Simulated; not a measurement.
The system is Yb.

```
Yb
1.0
    -2.15148    2.15148    2.15148
     2.15148   -2.15148    2.15148
     2.15148    2.15148   -2.15148
Yb
1
Direct
  0.00000 0.00000 0.00000
```

This isn't the form of Yb at room conditions, which is fcc.

Base run:

| Quantity | Value |
| --- | --- |
| Program | unnamed code |
| Functional | LDA |
| Potentials or basis | all-electron LAPW, scalar-relativistic |
| Cutoff | 185 eV |
| Density cutoff | 739 eV |
| Basis error allowed | 0.001 eV/atom |
| k mesh | 9 × 9 × 9 |
| Occupations | fermi-dirac, width 0.05 eV |
| Spin | collinear spin, ferromagnetic start |
| Starting moments | [1.0] μB |

Its results: pressure -4.6 GPa; net moment 0.00 μB per cell.

Q: The run is repeated on the same cell with these changes: functional from LDA to r2SCAN. What comes out?

A: Pressure -2.6 GPa; net moment 0.00 μB per cell.

Caveats: an open f shell can end in a state above the lowest.

Not every run made on this cell is shown here.

Wall time of the runs: LDA band structure, 13 s; r2SCAN band structure, 37 s. They ran on 2 threads of Arm Neoverse V2. The times give a sense of scale, and aren't a controlled comparison. The hosts were shared, so the times are rough. The program was a development build.
